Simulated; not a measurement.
AlBO3 (R-3c) from a database of computed structures, relaxed with r2SCAN in a plane-wave code: it is trigonal, R-3c (No. 167); conventional cell a = 4.465 Å, c = 13.752 Å, 7.91 Å³ an atom. Al is surrounded by 6 O at 1.92 Å; B is surrounded by 3 O at 1.38 Å; O is surrounded by 1 B at 1.38 Å and 2 Al at 1.92 Å. The primitive cell holds 10 atoms in 79.13 Å³. The values are computed, spin-unpolarised, and not measurements.

Computed values: HSE06 (4×4×4) gives a least gap of 7.94 eV and a least direct gap of 8.06 eV. PBEsol's static dielectric constant, on its own cell and averaged over directions, is 8.6.

Question: What is the density?

Answer: The cell holds 2 Al, 2 B, 6 O: M = 2×26.982 + 2×10.810 + 6×15.999 = 171.58 u in V = 79.13 Å³. ρ = 1.66054 × M/V = 1.66054 × 171.58/79.13 = 3.601 g/cm³, for the static r2SCAN lattice.

Question: At what wavelength does absorption set in by HSE06, excitons left aside?

Answer: λ = 1239.84 eV nm/E: 156 nm for the least gap, where it needs phonons and is weak, and 154 nm for direct transitions. That lies in the ultraviolet, so by this gap the crystal is transparent to visible light.

Question: As a gate dielectric 2.5 nm thick, what equivalent oxide thickness and capacitance would it have, with 3.9 for amorphous SiO₂?

Answer: EOT = t × 3.9/κ = 2.5 × 3.9/8.6 = 1.13 nm; C/A = ε₀κ/t = 8.854 × 8.6/2.5 = 30.5 fF/µm². This takes the ideal crystal's mean κ, without interface layers.

The meshes of the hybrids are coarse, so their gaps aren't converged to the digits shown.

Wall times: PBE band structure (10 atoms), 8.8 s; PBEsol relaxation (10 atoms), 21 s; PBE relaxation (10 atoms), 34 s; r2SCAN relaxation (10 atoms), 55 s; PBEsol phonon run, 2.7 min; HSE06 single point (10 atoms), 3.1 min. They ran on 4 threads of Intel Xeon at 2.5 GHz (Skylake/Cascade Lake). Each time covers all that its run computed. The hosts were shared with other jobs. The program was a development build.
